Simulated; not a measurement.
## HfTe2 under changes of volume

One of the cells (32.358 Å³/atom); the others are scaled copies at fixed shape and fractional positions:

```xyz
3
Lattice="3.9924 0.0000 0.0000 -1.9962 3.4575 0.0000 0.0000 0.0000 7.0324" Properties=species:S:1:pos:R:3 pbc="T T T"
Hf    0.0000    0.0000    0.0000
Te    1.9962    1.1525    5.2933
Te    0.0000    2.3050    1.7391
```

The cell is a database's computed one.

- Program: an electronic-structure code
- Functional: revPBE
- Dispersion: D3(BJ)
- Potentials or basis: built-in PAW
- Cutoff: 420 eV (not typed: the program's choice for these potentials)
- k mesh: 8 × 8 × 4
- Occupations: fermi-dirac, width 0.05 eV
- Spin: no spin polarisation

```csv
volume (Å³/atom),energy over the lowest point (meV/atom),pressure (GPa),largest force (eV/Å)
30.416,?,?,?
31.063,0.00,0.6,0.767
31.711,0.40,-0.7,0.531
32.358,5.79,-1.9,0.310
33.005,15.65,-2.9,0.103
33.652,29.52,-3.9,0.091
34.299,46.94,-4.7,0.273
```

Q: What does the run at 30.416 Å³/atom give?

A: Energy over the lowest point 5.11 meV/atom; pressure 2.0 GPa; largest force 1.021 eV/Å.

Worked out: A Birch-Murnaghan fit of order 3 (a polynomial in V^(-2/3)) to the other rows has its minimum at 31.34 Å³/atom with B0 = V·E''(V) = 64 GPa and B' = 4.4 at fixed shape and positions, which overstates the stiffness. It gives 5.21 meV/atom at 30.416 Å³/atom, against the run's 5.11, and -dE/dV = 2.0 GPa, against 2.0.

Energies are extrapolated to zero smearing.

Caveats: the PAW data sets come from PBE, with cores solved anew for the run's functional, which leaves a small shift of forces and pressure; forces of over 1 eV/Å show positions far from the minimum, so gaps and moduli don't describe the material at rest (some runs).

Run times: 7 timed runs behind this (revPBE+D3(BJ) single point; inputs of 3 atoms) needed 3.6 to 5 s of wall time each (median 4.8 s), on 2 threads of Arm Neoverse V1. Launch command: `dft run input.yaml --threads 2 --pin off --max-ram 5120MiB --backend cpu --events-out ev --progress --plain --runs-dir out`. The hosts were shared, so the times are rough. The program was a development build.
